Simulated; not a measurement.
# ZrSeS (P3m1): further runs

The runs below take ZrSeS through elastic constants, Born charges and dielectric tensor, with PBEsol.

Program: an electronic-structure code. These are calculated values, not measurements. Logs are shortened: lines on timing, memory, paths and dates and some standing lists are left out, and cuts for length are marked.

## Step 1: The crystal as given

Symmetry: P3m1, No. 156, trigonal system. The conventional cell has a = 3.750 Å, b = 3.750 Å, c = 6.235 Å, α = 90.00°, β = 90.00°, γ = 120.00°. Zr (site symmetry 3m) is surrounded by 3 S at 2.57 Å and 3 Se at 2.70 Å. Se (site symmetry 3m) is surrounded by 3 Zr at 2.70 Å. Around S (site symmetry 3m) lie 3 Zr at 2.57 Å.

The cell comes from a database or a generator and needn't be the stable form of this composition.

## Step 2: Elastic constants, PBEsol

The input, input.yaml:

```yaml
crystal:
  lattice:
    - [3.7500238339, 0.0, 0.0]
    - [-1.8750119169, 3.2476159049, 0.0]
    - [0.0, 0.0, 6.2348208942]
  atoms:
    - { symbol: Zr, position: [0.0, 0.0, 0.01250955] }
    - { symbol: Se, position: [0.6666666667, 0.3333333333, 0.75337843] }
    - { symbol: S, position: [0.3333333333, 0.6666666667, 0.23411203] }
hamiltonian:
  xc: pbesol
  pseudopotentials: { kind: paw }
kpoints:
  mp_grid: { grid: [8, 8, 4] }
scf:
  occupations: { method: fixed }
output:
  forces: true
  stress: true
elastic:
  mode: relaxed_ion
  stencil: two_point
```

Potentials or basis: built-in PAW.

Launch:

```console
dft run input.yaml --threads 2 --pin off --max-ram 5632MiB --backend cpu --events-out ev --progress --plain --runs-dir out
```

Standard output:

```text
Warning: RAYON_NUM_THREADS=2 ignored (pool sized by the plan → 2); use --threads N
Engine: dft, x86_64-unknown-linux-gnu
Pseudopotentials: kind: paw
Pseudopotential: Zr, paw, valence charge 12, recommended cutoff 420 eV (normal), Zr.paw
Pseudopotential: Se, paw, valence charge 16, recommended cutoff 420 eV (normal), Se.paw
Pseudopotential: S, paw, valence charge 6, recommended cutoff 420 eV (normal), S.paw
Functional definition: PBEsol
  exchange = pbesol_x
  correlation = pbesol_c
Crystal: 3 atoms, lattice volume = 75.932 Å³
Basis set: ecut = 420 eV, 1521 PW (Γ), exchange–correlation on 54×54×90 points (8 copies of the dense FFT grid, shifted against one another)
Bands: 21, of which v1, the nominal top of the filled ones, is band 17 counted from 1 (16 counted from 0)
Symmetry: 6 space group operations
Space group: P3m1 (ITA 156), of the structure as read, at distance tolerance 4.2e-5 Å
k-points: 35 of 256 (time reversal used)
Non-local potential: Zr, projectors of the file, l = 0: 3, l = 1: 2, l = 2: 2, l = 3: 2
Non-local potential: Se, projectors of the file, l = 0: 2, l = 1: 2, l = 2: 3, l = 3: 1
Non-local potential: S, projectors of the file, l = 0: 2, l = 1: 2, l = 2: 2
PAW form: soft (Blöchl's): semilocal exchange-correlation on the pseudo side does not see the compensation charge
PAW frozen core: Zr, regenerated for the run's functional, and the local potential with it (the file was generated under x = pbe(κ = 0.804, μ = 0.2195149727645171), c = pbe(β = 0.06672455060314922))
PAW frozen core: Se, regenerated for the run's functional, and the local potential with it (the file was generated under x = pbe(κ = 0.804, μ = 0.2195149727645171), c = pbe(β = 0.06672455060314922))
PAW frozen core: S, regenerated for the run's functional, and the local potential with it (the file was generated under x = pbe(κ = 0.804, μ = 0.2195149727645171), c = pbe(β = 0.06672455060314922))
PAW one-centre angular grid: Zr, 590 points (default); XC on 64 Gauss nodes
PAW one-centre angular grid: Se, 590 points (default); XC on 64 Gauss nodes
PAW one-centre angular grid: S, 110 points (default); XC on 64 Gauss nodes
Initial density: superposition of atomic densities (neutral atoms: chi_scale 0, normalization atom), corrected by the library's trained network
Initial wavefunctions: pseudopotential atomic-orbital guess
Functional: x = pbesol(κ = 0.804, μ = 0.12345679012345678), c = pbesol(β = 0.046)
SCF iter   1: F=—  HF=-10442.096680 eV  |F-HF|=—  |Δ(HF+E_count)|=         —  Δρ=4.20e-3  dr2=2.91e-2  ethr=1.77e-3  ⟨swp⟩=4.2  Hψ=3031  notcnv=0  defer=34
preconditioner: auto → Resta (q_TF=auto, 2.386 Å⁻¹)  ε∞=6.2  [insulator: Δε(μ)=0.589 eV  Ē_g=7.489 eV  n_scr=22 (ndim 8)  ℏωp=17.0 eV  f_vac=0.070  ε∞_Penn≈6.2]
SCF iter   2: F=—  HF=-10442.090902 eV  |F-HF|=—  |Δ(HF+E_count)|=   5.78e-3  Δρ=1.49e-3  dr2=1.92e-3  ethr=8.56e-5  ⟨swp⟩=2.0  Hψ=1085  notcnv=0  defer=70
SCF iter   3: F=—  HF=-10442.090765 eV  |F-HF|=—  |Δ(HF+E_count)|=   1.37e-4  Δρ=7.33e-4  dr2=4.15e-4  ethr=5.64e-6  ⟨swp⟩=2.4  Hψ=1034  notcnv=0  defer=70
SCF iter   4: F=—  HF=-10442.090807 eV  |F-HF|=—  |Δ(HF+E_count)|=   4.26e-5  Δρ=1.61e-4  dr2=2.55e-5  ethr=1.22e-6  ⟨swp⟩=2.0  Hψ=965  notcnv=0  defer=62
SCF iter   5: F=—  HF=-10442.090797 eV  |F-HF|=—  |Δ(HF+E_count)|=   1.06e-5  Δρ=5.32e-5  dr2=3.10e-6  ethr=7.50e-8  ⟨swp⟩=2.0  Hψ=1294  notcnv=0
SCF iter   6: F=—  HF=-10442.090799 eV  |F-HF|=—  |Δ(HF+E_count)|=   2.21e-6  Δρ=2.16e-5  dr2=4.75e-7  ethr=9.13e-9  ⟨swp⟩=2.0  Hψ=1295  notcnv=0
SCF iter   7: F=—  HF=-10442.090800 eV  |F-HF|=—  |Δ(HF+E_count)|=   7.17e-7  Δρ=5.14e-6  dr2=3.71e-8  ethr=1.40e-9  ⟨swp⟩=2.0  Hψ=1296  notcnv=0
SCF iter   8: F=—  HF=-10442.090800 eV  |F-HF|=—  |Δ(HF+E_count)|=   6.23e-8  Δρ=1.39e-6  dr2=2.61e-9  ethr=1.09e-10  ⟨swp⟩=2.0  Hψ=1008  notcnv=0
SCF iter   9: F=—  HF=-10442.090800 eV  |F-HF|=—  |Δ(HF+E_count)|=   4.36e-9  Δρ=3.97e-7  dr2=2.42e-10  ethr=7.67e-12  ⟨swp⟩=2.0  Hψ=1036  notcnv=0
SCF iter  10: F=—  HF=-10442.090800 eV  |F-HF|=—  |Δ(HF+E_count)|=  3.20e-10  Δρ=1.32e-7  dr2=1.75e-11  ethr=7.13e-13 (applied; sched 1.00e-12)  ⟨swp⟩=2.0  Hψ=1024  notcnv=0
SCF iter  11: F=—  HF=-10442.090800 eV  |F-HF|=—  |Δ(HF+E_count)|=  1.46e-11  Δρ=5.75e-8  dr2=5.45e-12  ethr=5.14e-14 (applied; sched 1.00e-12)  ⟨swp⟩=2.0  Hψ=1096  notcnv=0
SCF iter  12: F=—  HF=-10442.090800 eV  |F-HF|=—  |Δ(HF+E_count)|=  3.64e-12  Δρ=1.45e-8  dr2=2.55e-13  ethr=1.60e-14 (applied; sched 1.00e-12)  ⟨swp⟩=2.0  Hψ=976  notcnv=0
SCF iter  13: F=-10442.090800 eV  HF=-10442.090800 eV  |F-HF|=3.64e-12  |Δ(HF+E_count)|=    0.00e0  Δρ=3.83e-9  dr2=1.62e-14  ethr=1.00e-12  ⟨swp⟩=5.5  Hψ=2995  notcnv=0
SCF 1 converged in 13 iterations: F = -10442.090800 eV  dr2 = 1.62e-14
relax step   1: F+E_penalty+E_count = -10442.09079985 eV  Δ(F+E_penalty+E_count) = +0.000e0 eV  max|allowed force component| = 1.780e-1 eV/Å  Δτ_max = 0.0000 Å  (13 SCF iters, accepted)
Initial density: handed on by an earlier stage of this run
Initial wavefunctions: pseudopotential atomic-orbital guess (no wavefunctions were taken with the density)
SCF iter   1: F=—  HF=-10451.309156 eV  |F-HF|=—  |Δ(HF+E_count)|=         —  Δρ=1.87e-1  dr2=3.29e1  ethr=3.10e-3  ⟨swp⟩=5.0  Hψ=3315  notcnv=0  defer=63
preconditioner: auto → Resta (q_TF=auto, 2.386 Å⁻¹)  ε∞=6.7  [insulator: Δε(μ)=0.193 eV  Ē_g=7.148 eV  n_scr=22 (ndim 8)  ℏωp=17.0 eV  f_vac=0.066  ε∞_Penn≈6.7]
[... 416 lines left out ...]
SCF iter   3: F=—  HF=-10442.092959 eV  |F-HF|=—  |Δ(HF+E_count)|=  1.82e-11  Δρ=1.55e-7  dr2=2.60e-11  ethr=2.98e-13 (applied; sched 1.00e-12)  ⟨swp⟩=1.5  Hψ=1675  notcnv=0  defer=1
SCF iter   4: F=—  HF=-10442.092959 eV  |F-HF|=—  |Δ(HF+E_count)|=  3.64e-12  Δρ=8.94e-8  dr2=7.38e-12  ethr=7.66e-14 (applied; sched 1.00e-12)  ⟨swp⟩=1.5  Hψ=1674  notcnv=0  defer=1
SCF iter   5: F=—  HF=-10442.092959 eV  |F-HF|=—  |Δ(HF+E_count)|=  3.64e-12  Δρ=4.79e-8  dr2=1.83e-12  ethr=2.17e-14 (applied; sched 1.00e-12)  ⟨swp⟩=1.4  Hψ=1683  notcnv=0  defer=1
SCF iter   6: F=-10442.092959 eV  HF=-10442.092959 eV  |F-HF|=1.82e-12  |Δ(HF+E_count)|=  1.82e-12  Δρ=5.88e-9  dr2=2.69e-14  ethr=1.00e-12  ⟨swp⟩=3.0  Hψ=5957  notcnv=0
SCF 36 converged in 6 iterations: F = -10442.092959 eV  dr2 = 2.69e-14
SCF converged after 8 iterations
Free energy (F): -10442.092962 eV
Harris-Foulkes:  -10442.092962 eV  (|F-HF|=0.00e0)
Internal energy: -10442.092962 eV  (E = F + TS)
E sigma→0 (E₀):  -10442.092962 eV
Fermi energy:    7.287729 eV
--- Per-component energies (eV) ---
  E_band       = -557.461755
  E_kinetic    = 557.415403
  E_local      = -4035.859844  (includes V_loc(G=0)·N_el)
  E_nonlocal   = -484.787075
  E_hartree    = 1824.613097
  E_xc         = -360.274104
  E_vxc        = -376.180875  (∫ρ·V_xc dr)
  E_paw        = -5351.105862  (= ΣΔE_a)
  E_vpaw       = 132.725003  (= ΣTr[D̂ρ^β])
  E_aug_tail   = -0.000562  (compensation charges beyond the density's cutoff)
  E_ewald      = -2593.330134
  E_core_change = 1.236120  (= ΣΔE_core)
  E_smearing   = -0.000000  (= −TS)
  E_closure    = -0.000000  (closes the sum)
  Σ components = -10442.092962   (vs F -10442.092962, Δ=0.00e0)
--- Forces (eV/Å), atoms counted from 1 ---
  atom   1  Zr     0.00000000    -0.00000000    -0.00000846
  atom   2  Se    -0.00000000     0.00000000     0.00002067
  atom   3  S      0.00000000    -0.00000000    -0.00001225
  max |Σ_I F_I| component: 3.77e-8 eV/Å
--- Stress (GPa, compression-positive) ---
       -2.481702      -0.000000      -0.000000
        0.000000      -2.481702       0.000000
       -0.000000       0.000000      -0.505321
  P = ⅓ Tr σ = -1.8229 GPa (-18.229 kbar)
--- Band table (eV; the first three rows and the last of 35) ---
  k-point 0: bands = ["-41.8804", "-39.3183", "-39.3183", "-39.3105", "-39.3105", "-39.3057", "-19.9649", "-19.8410", "-19.8410", "-5.6507", "-4.3724", "2.8112", "4.3233", "4.3233", "7.0560", "7.2877", "7.2877", "8.4984", "8.4984", "9.2574", "11.9701"]
  k-point 1: bands = ["-41.8804", "-39.3183", "-39.3183", "-39.3105", "-39.3105", "-39.3057", "-19.9650", "-19.8410", "-19.8410", "-5.5732", "-4.4936", "3.1577", "4.3347", "4.3347", "6.2851", "7.2390", "7.2390", "8.4880", "8.4880", "9.4673", "12.1057"]
  k-point 2: bands = ["-41.8804", "-39.3183", "-39.3183", "-39.3105", "-39.3105", "-39.3057", "-19.9652", "-19.8410", "-19.8410", "-5.4761", "-4.6332", "3.6618", "4.3463", "4.3463", "5.4824", "7.1915", "7.1915", "8.4774", "8.4774", "9.5666", "12.2486"]
  k-point 34: bands = ["-41.8656", "-39.3179", "-39.3169", "-39.3106", "-39.3102", "-39.3052", "-20.0165", "-19.9562", "-19.9107", "-4.5648", "-4.3475", "3.3016", "3.7015", "4.2928", "5.0142", "5.3015", "5.6465", "8.9694", "9.7510", "9.9745", "11.9093"]
--- Elastic constants: 3 strain directions × 2 members + reference (group order 6) ---
  dense FFT box of the reference and of every strained cell: 27×27×45
  strains applied: 11, 33, 23; error gains: componentwise 1.00 (the most a stress slope's error grows in a printed constant), spectral 1.41 (1 for all six strains in a standard setting)
  reference relaxed by the batch: 6 steps; max|allowed force component| 1.78e-1 eV/Å at the deck's positions, 2.07e-5 at the last accepted step, 2.07e-5 by the solve of record
  largest displacement 1.6e-2 Å; the constants are those of the deck's cell at these positions:
  atoms:
    - { symbol: Zr, position: [-1.934208049457976e-35, -7.577590936033332e-35, 0.013334607784403023] }
    - { symbol: Se, position: [0.6666666666666667, 0.3333333333333333, 0.7551464917120587] }
    - { symbol: S, position: [0.3333333333333333, 0.6666666666666666, 0.2315189105035383] }
  C = ∂σ_k/∂η_j (tension-positive GPa; Voigt order 11 22 33 23 13 12):
       103.783     17.092     -2.551     -0.438     -0.000     -0.000
        17.092    103.783     -2.551      0.438      0.000      0.000
        -0.578     -0.578      5.785      0.000     -0.000     -0.000
        -0.436      0.436      0.000      4.052     -0.000      0.000
        -0.000      0.000     -0.000     -0.000      4.052     -0.436
        -0.000     -0.000      0.000      0.000     -0.438     43.346
  reference stress σ⁰ (GPa):      2.482      2.482      0.505     -0.000      0.000      0.000
  C* (energy form; C + prestress term) asymmetry max|C*_kj − C*_jk| = 3.019e-3 GPa — a small one proves nothing (zero by symmetry where the batch's group is 432, −43m or m−3m); a large one is finite-difference/SCF noise where every solve meets its electron count
  moduli (Voigt/Reuss/Hill, GPa): K = 26.81/5.01/15.91   G = 23.58/6.48/15.03   E = 34.29   ν = 0.141
  mechanically stable: yes (min eigenvalue of sym C = 4.05 GPa)
  strain η (Voigt 11):  stress-route row diagonal C_11 = 103.78 GPa, energy-path curvature d²(F+E_count+ΔE)/dδ²/Ω₀ = 103.75 GPa
         δ    σ_11 (GPa)             F (eV)   n_scf  n_hpsi   n_pw
    -2.000e-3       2.2728      -10442.0952140       8   25299   1509   relax 5 steps, max|allowed force component| 1.63e-5 eV/Å
     2.000e-3       2.6879      -10442.0905115       8   29057   1521   relax 3 steps, max|allowed force component| 1.53e-5 eV/Å
  strain η (Voigt 33):  stress-route row diagonal C_33 = 5.78 GPa, energy-path curvature d²(F+E_count+ΔE)/dδ²/Ω₀ = 5.63 GPa
         δ    σ_33 (GPa)             F (eV)   n_scf  n_hpsi   n_pw
    -2.000e-3       0.4931      -10442.0934350       8   11396   1509   relax 3 steps, max|allowed force component| 2.13e-7 eV/Å
     2.000e-3       0.5163      -10442.0924812       8   10926   1521   relax 3 steps, max|allowed force component| 1.19e-6 eV/Å
  strain η (Voigt 23):  stress-route row diagonal C_44 = 4.05 GPa, energy-path curvature d²(F+E_count+ΔE)/dδ²/Ω₀ = 3.19 GPa
         δ    σ_23 (GPa)             F (eV)   n_scf  n_hpsi   n_pw
    -2.000e-3      -0.0081      -10442.0929590       7   24238   1517   relax 5 steps, max|allowed force component| 5.01e-6 eV/Å
     2.000e-3       0.0081      -10442.0929587       6   22717   1517   relax 4 steps, max|allowed force component| 2.59e-5 eV/Å
```

Run time: 2.1 min. Hardware: 2 threads of AMD EPYC 7R13 (Zen 3), shared host; peak memory 0.55 GiB.

Results:

```yaml
Free_energy: -10442.0930 eV
Pressure: -1.8 GPa
Band_gap_on_the_k_mesh: 0.66 eV, indirect (least direct gap 1.21 eV)
Voigt_bulk_modulus: 27 GPa
```

Stress tensor (GPa, compression positive):
```
-2.48  0.00  0.00
 0.00 -2.48  0.00
 0.00  0.00 -0.51
```

Elastic tensor in Voigt notation (GPa, in the Cartesian axes of the cell as first typed):
```
104  17  -3   0   0   0
 17 104  -3   0   0   0
 -1  -1   6   0   0   0
  0   0   0   4   0   0
  0   0   0   0   4   0
  0   0   0   0   0  43
```

Caveat: this functional lacks dispersion, which binds the layers, so the pressure and a relaxed spacing across them are unreliable; the PAW data sets come from PBE, with cores solved anew for the run's functional, which leaves a small shift of forces and pressure. A k mesh can miss the band edges.

[end of part 1 of 2]
